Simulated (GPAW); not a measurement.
Write an ASE script for GPAW 26.7.0 that does the following.

```yaml
Task: band structure
Functional: r2SCAN
Potentials_or_basis: GPAW PAW data sets (gpaw-data 1.2.1)
Cutoff: 600 eV
Basis: pw
k_mesh: 5 × 5 × 3
Occupations: fermi-dirac, width 0.05 eV
Spin: collinear spin, ferromagnetic start
Starting_moments: "[0.0, 0.0, 4.0] μB"
Maxiter: 150
Band_path: GMKGALHA,LM,KH
Band_points: 100
```

MnI2:

```
I Mn
1.0
     4.16000    0.00000    0.00000
    -2.08000    3.60267    0.00000
     0.00000    0.00000    6.82000
I Mn
2 1
Direct
  0.66667 0.33333 0.75000
  0.33333 0.66667 0.25000
  0.00000 0.00000 0.00000
```

The input as run:

run.py

```python
from ase import Atoms
from ase.dft.bandgap import bandgap
from ase.io import write
from ase.units import GPa
from gpaw import GPAW, PW

atoms = Atoms(['I', 'I', 'Mn'],
              cell=[[4.16, 0.0, 0.0],
                    [-2.08, 3.6026656797, 0.0],
                    [0.0, 0.0, 6.82]],
              scaled_positions=[[0.6666666667, 0.3333333333, 0.75],
                                [0.3333333333, 0.6666666667, 0.25],
                                [0.0, 0.0, 0.0]],
              pbc=True)
atoms.set_initial_magnetic_moments([0.0, 0.0, 4.0])

calc = GPAW(mode=PW(600),
            xc='MGGA_X_R2SCAN+MGGA_C_R2SCAN',
            kpts={'size': (5, 5, 3), 'gamma': True},
            occupations={'name': 'fermi-dirac', 'width': 0.05},
            nbands=27,
            convergence={'density': 1e-05, 'energy': 1e-05},
            maxiter=150,
            txt='gpaw.txt')
atoms.calc = calc
energy = atoms.get_potential_energy()
forces = atoms.get_forces()
stress = atoms.get_stress()
calc.write('gs.gpw')
write('result.traj', atoms)
print(f'Energy: {energy:.6f} eV')
print('Forces (eV/A):')
print(forces.round(4))
print('Stress (GPa):', (stress / GPa).round(3))
print('Moments:', calc.get_magnetic_moments().round(3))
print('Fermi level:', round(calc.get_fermi_level(), 4), 'eV')
print(f'Gap: {bandgap(calc)[0]:.4f} eV, direct: {bandgap(calc, direct=True)[0]:.4f} eV')

path = atoms.cell.bandpath('GMKGALHA,LM,KH', npoints=100, eps=1e-4)
bs_calc = calc.fixed_density(kpts=path, symmetry='off', nbands=46,
                             convergence={'bands': 'CBM+6.0', 'eigenstates': 1e-6}, txt='bands.txt')
bs = bs_calc.band_structure()
bs.write('bs.json')
print(f'Gap on the path: {bandgap(bs_calc)[0]:.4f} eV')
```

Potentials or basis: GPAW PAW data sets (gpaw-data 1.2.1), pw.

Command:

```sh
$ OMP_NUM_THREADS=1 python run.py
```

Results of the run:

| Property | Result |
| --- | --- |
| Pressure | -0.3 GPa |
| Largest force | 0.330 eV/Å |
| Band gap on the k mesh | 2.17 eV, indirect (least direct gap 2.29 eV) |
| Band gap along the path | 2.09 eV, indirect (least direct gap 2.25 eV) |
| Net moment | 5.00 μB per cell |
| Site moments | I +0.06; Mn +4.40 μB |

Caveat: the PAW data sets were made with another functional, which shifts forces and pressure a little; spin-orbit coupling is left out, which moves the levels of the heavy elements; the cell's inner coordinates are idealised or old, which leaves forces on the atoms.

Run time: 13 min on 1 thread of Arm Neoverse V2, with other jobs on the host, peak memory 0.95 GiB.
